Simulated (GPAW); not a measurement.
# InAs (P6_3mc) in GPAW: reference runs

Aim: a first look at InAs with PBE, on the cell as given.

All numbers are computed with GPAW 26.7.0; they aren't measurements. Logs are shortened: lines on timing, memory, paths and dates and some standing lists are left out, and cuts for length are marked. The log counts tension as positive stress, the text compression.

## (1) Starting point

Symmetry: P6_3mc, No. 186, hexagonal system. Conventional cell: a = 4.311 Å, b = 4.311 Å, c = 7.089 Å, α = 90.00°, β = 90.00°, γ = 120.00°. Around In (site symmetry 3m) lie 4 As at 2.64 to 2.65 Å. Around As (site symmetry 3m) lie 4 In at 2.64 to 2.65 Å.

Measurements of this composition are mostly on another form, of space group No. 216.

## (2) Single point, PBE

run.py

```python
from ase import Atoms
from ase.dft.bandgap import bandgap
from ase.io import write
from ase.units import GPa
from gpaw import GPAW, PW

atoms = Atoms(['In', 'In', 'As', 'As'],
              cell=[[4.3113997005, 0.0, 0.0],
                    [-2.1556998503, 3.7337816665, 0.0],
                    [0.0, 0.0, 7.08878558]],
              scaled_positions=[[0.3333333333, 0.6666666667, 0.00058814],
                                [0.6666666667, 0.3333333333, 0.50058814],
                                [0.3333333333, 0.6666666667, 0.37491186],
                                [0.6666666667, 0.3333333333, 0.87491186]],
              pbc=True)

calc = GPAW(mode=PW(600),
            xc='PBE',
            kpts={'size': (7, 7, 4), 'gamma': True},
            occupations={'name': 'fermi-dirac', 'width': 0.05},
            nbands=31,
            convergence={'density': 1e-05, 'energy': 1e-05},
            maxiter=150,
            txt='gpaw.txt')
atoms.calc = calc
energy = atoms.get_potential_energy()
forces = atoms.get_forces()
stress = atoms.get_stress()
calc.write('gs.gpw')
write('result.traj', atoms)
print(f'Energy: {energy:.6f} eV')
print('Forces (eV/A):')
print(forces.round(4))
print('Stress (GPa):', (stress / GPa).round(3))
print('Fermi level:', round(calc.get_fermi_level(), 4), 'eV')
print(f'Gap: {bandgap(calc)[0]:.4f} eV, direct: {bandgap(calc, direct=True)[0]:.4f} eV')
```

Potentials or basis: GPAW PAW data sets (gpaw-data 1.2.1), pw.

The run is started by

```sh
> OMP_NUM_THREADS=1 python run.py
```

gpaw.txt:

```text
__  _  _
 | _ |_)|_||  |
 |__||  | ||/\| - 26.7.0

Input parameters:
  mode=PW(ecut=600.0),
  convergence={'density': 1e-05, 'energy': 1e-05},
  kpts=MonkhorstPack(size=(7, 7, 4), gamma=True),
  maxiter=150,
  nbands=31,
  occupations=Occupations(name='fermi-dirac', width=0.05),
  xc=XC(name='PBE')

Diagonalizing LCAO Hamiltonian
Converting LCAO to pw mode

            As

        As  In

        In

Atoms  # Å, Bohr magnetons
|   | symbol |         x |        y |        z |    initial magnetic moments |
|---|--------|-----------|----------|----------|-----------------------------|
| 0 |     In | -0.000000 | 2.489188 | 0.004169 | ( 0.0000,  0.0000,  0.0000) |
| 1 |     In |  2.155700 | 1.244594 | 3.548562 | ( 0.0000,  0.0000,  0.0000) |
| 2 |     As | -0.000000 | 2.489188 | 2.657670 | ( 0.0000,  0.0000,  0.0000) |
| 3 |     As |  2.155700 | 1.244594 | 6.202063 | ( 0.0000,  0.0000,  0.0000) |

Unit cell  # Å
| periodic |         x |        y |        z |  lengths |     angles |
|----------|-----------|----------|----------|----------|------------|
|      yes |  4.311400 | 0.000000 | 0.000000 | 4.311400 |  90.000000 |
|      yes | -2.155700 | 3.733782 | 0.000000 | 4.311400 |  90.000000 |
|      yes |  0.000000 | 0.000000 | 7.088786 | 7.088786 | 120.000000 |

Number of symmetries: 6
Symmetry operations  # r_c * U_cc + t_c -> r_c
|   | kind |            matrix            |
|---|------|------------------------------|
| 0 |  σ   |  1, 1, 0,  0,-1, 0,  0, 0, 1 |
| 1 |  E   |  1, 0, 0,  0, 1, 0,  0, 0, 1 |
| 2 |  C3  |  0, 1, 0, -1,-1, 0,  0, 0, 1 |
| 3 |  σ   |  0,-1, 0, -1, 0, 0,  0, 0, 1 |
| 4 |  σ   | -1, 0, 0,  1, 1, 0,  0, 0, 1 |
| 5 |  C3  | -1,-1, 0,  1, 0, 0,  0, 0, 1 |

BZ-sampling:
  Number of BZ points: 196
  Number of IBZ points: 28

  Monkhorst-Pack size: [7, 7, 4]
  Monkhorst-Pack shift: [0.0, 0.0, 0.125]

K-points  # in reciprocal-cell coordinates
|     |                                coordinates |     weight |
|-----|--------------------------------------------|------------|
|   0 | (  0.00000000,   0.00000000,   0.00000000) | 0.00510204 |
|   1 | (  0.00000000,   0.00000000,   0.25000000) | 0.01020408 |
|   2 | (  0.00000000,   0.00000000,   0.50000000) | 0.00510204 |
|   3 | (  0.14285714,   0.00000000,  -0.25000000) | 0.03061224 |
|   4 | (  0.14285714,   0.00000000,   0.00000000) | 0.03061224 |
|   5 | (  0.14285714,   0.00000000,   0.25000000) | 0.03061224 |
|   6 | (  0.14285714,   0.00000000,   0.50000000) | 0.03061224 |
|   7 | (  0.28571429,  -0.14285714,   0.00000000) | 0.03061224 |
|   8 | (  0.28571429,  -0.14285714,   0.25000000) | 0.06122449 |
|   9 | (  0.28571429,  -0.14285714,   0.50000000) | 0.03061224 |
| ... |                                            |            |
|  27 | (  0.42857143,   0.42857143,   0.50000000) | 0.03061224 |

Plane wave coefficients: 3841
Cutoff: 600.0 eV

Spin-components: 1 (collinear spins)
Bands:           31
Projectors:      22
Spin-degeneracy: 2
Datatype:        complex128

Parallelization:
  kpt:    1
  domain: 1
  band:   1

Density:
  Valence electrons: 36.0
  Components: 1
  Grid points: [25 25 42]
  Charge: 0.0  # |e|

Potential:
  Grid points: [25 25 42]

species:
  In:
    name:    Indium
    Z:       49.0
    valence: 13
    core:    36
    charge:  0.0  # [|e|]
    compensation charges:
      type: gauss
      rc: 0.36  # [Å]
      lmax: 2
    cutoffs:
      filter: 2.09  # [Å]
      core: 2.48  # [Å]
    projectors
    | kind |    occ | energy [eV] | rcut [Å] |
    |------|--------|-------------|----------|
    |   5s |  2.000 |      -8.203 |    1.185 |
    |   5p |  1.000 |      -2.521 |    1.244 |
    |   4d | 10.000 |     -18.629 |    1.148 |
    |    s |        |      19.008 |    1.185 |
    |    p |        |      24.691 |    1.244 |
    |    d |        |       8.583 |    1.148 |

    Using partial waves for In as LCAO basis

  As:
    name:    Arsenic
    Z:       33.0
    valence: 5
    core:    28
    charge:  0.0  # [|e|]
    compensation charges:
      type: gauss
      rc: 0.33  # [Å]
      lmax: 2
    cutoffs:
      filter: 1.87  # [Å]
      core: 2.96  # [Å]
    projectors
    | kind |    occ | energy [eV] | rcut [Å] |
    |------|--------|-------------|----------|
    |   4s |  2.000 |     -14.487 |    1.058 |
    |   4p |  3.000 |      -5.196 |    1.058 |
    |    s |        |      12.725 |    1.058 |
    |    p |        |      22.016 |    1.058 |
    |    d |        |       0.000 |    1.058 |

    Using partial waves for As as LCAO basis

Reference energy: -442956.786521  # eV

eigensolver:
  PPCG
  Converge bands: occupied
  niter=2

density mixing:
  MSR1-Mixer
  Pratt-step length: 0.05
  Maximum mixing coefficient: 0.75
  Old densities: 10
  SVD Regularization: 0.005
  Good broyden scale: 1.0
  Trust region scale: 1.0
  Backstep threshold: 4.0
  History deletion threshold: 6.0
  Fourier metric: weight=20.0, sigma=0.015

occupation numbers:
  Fermi-Dirac:
    width: 0.0500  # eV

poisson solver:
  ecut: 4800.0  # eV

xc functional:
  name: PBE with 2 nearest neighbor stencil

convergence criteria:
- Maximum integral of absolute [dens]ity change: 1e-05 electrons / valence electron
- Maximum [total energy] change in last 3 cyles: 1e-05 eV / valence electron
- Maximum integral of absolute [eigenst]ate change: 4e-08 eV^2 / valence electron
maximum number of iterations: 150

SCF iterations
|iter     | |      energy | eigst |  dens |
|---------|-|-------------|-------|-------|
|iter:   1| |  -16.266218 | -0.34 |       |
|iter:   2| |  -16.179030 | -2.29 | -1.17 |
|iter:   3| |  -15.847534 | -1.86 | -1.21 |
|iter:   4| |  -15.849248 | -3.24 | -1.79 |
|iter:   5| |  -15.849450 | -4.00 | -2.32 |
|iter:   6| |  -15.849529c| -5.40 | -3.06 |
|iter:   7| |  -15.849540c| -6.29 | -3.52 |
|iter:   8| |  -15.849537c| -6.94 | -3.96 |
|iter:   9| |  -15.849537c| -7.46c| -4.77 |
|iter:  10| |  -15.849537c| -8.14c| -5.35c|

Converged in 10 steps
Energy contributions relative to reference atoms: (reference = -442956.786521)

Energy contributions:
  Kinetic:          47.452961
  Coulomb:         -44.085025
  Zero:              0.276003
  External:          0.000000
  Xc:              -19.492878
  Entropy:          -0.001198
  Spinorbit:         0.000000
  ----------------------------
  Free energy:     -15.850136
  Extrapolated:    -15.849537

dipole moment: (-0.000012, -0.000006, -20.127108)  # |e|*Ang

Fermi level: 4.594
Eigenvalues  # (at kpt = [0.000, 0.000, 0.000])
| band index |      eig [eV] | occ [0-2] |
|------------|---------------|-----------|
|          0 |        -9.831 |     2.000 |
|        ... |               |           |
|         11 |        -5.763 |     2.000 |
|         12 |        -1.091 |     2.000 |
|         13 |         3.559 |     2.000 |
|         14 |         3.559 |     2.000 |
|         15 |         4.233 |     1.999 |
|         16 |         4.477 |     1.826 |
[... 8 lines left out ...]
|         25 |        11.745 |     0.000 |
|         26 |        12.115 |     0.000 |
|        ... |               |           |
|         30 |        13.972 |     0.000 |

No gap
No difference between direct/indirect transitions

Forces  # eV/Ang
|        x |        y |        z |
|----------|----------|----------|
| -0.00000 |  0.00000 |  0.00876 |  # In   0
|  0.00000 |  0.00000 |  0.00861 |  # In   1
| -0.00000 |  0.00000 | -0.00862 |  # As   2
|  0.00000 | -0.00000 | -0.00857 |  # As   3

Stress tensor  # eV/Ang^3
|         x |         y |         z |
|-----------|-----------|-----------|
| -0.010887 | -0.000000 |  0.000000 |
| -0.000000 | -0.010887 |  0.000000 |
|  0.000000 |  0.000000 | -0.010449 |

# Writing to gs.gpw (mode='')
```

stdout:

```text
Energy: -15.849537 eV
Forces (eV/A):
[[-0.      0.      0.0088]
 [ 0.      0.      0.0086]
 [-0.      0.     -0.0086]
 [ 0.     -0.     -0.0086]]
Stress (GPa): [-1.744 -1.744 -1.674  0.     0.    -0.   ]
Fermi level: 4.5944 eV
Gap: 0.0000 eV, direct: 0.0000 eV
```

Wall time 58 s (1 thread of Arm Neoverse V1, shared host); peak memory 0.24 GiB.

Results:

* Free energy: -15.8501 eV
* Pressure: 1.7 GPa
* Largest force: 0.009 eV/Å
* Band gap on the k mesh: none (metal or under the smearing width)

Forces on the atoms (eV/Å):
```
In   0.000  0.000  0.009
In   0.000  0.000  0.009
As   0.000  0.000 -0.009
As   0.000  0.000 -0.009
```

Levels at points of the mesh, in eV from the Fermi level:
| k point | band 16 | band 17 | band 18 | band 19 | band 20 | band 21 |
| --- | --- | --- | --- | --- | --- | --- |
| (0.00, 0.00, 0.00) | -0.36 | -0.12 | -0.02 | -0.02 | 0.65 | 3.70 |
| (0.00, 0.00, 0.50) | -0.58 | -0.58 | -0.58 | 1.19 | 1.19 | 4.34 |

Caveat: this crystal is a semiconductor, whose small gap the functional closes, so the metal is an error of the method.
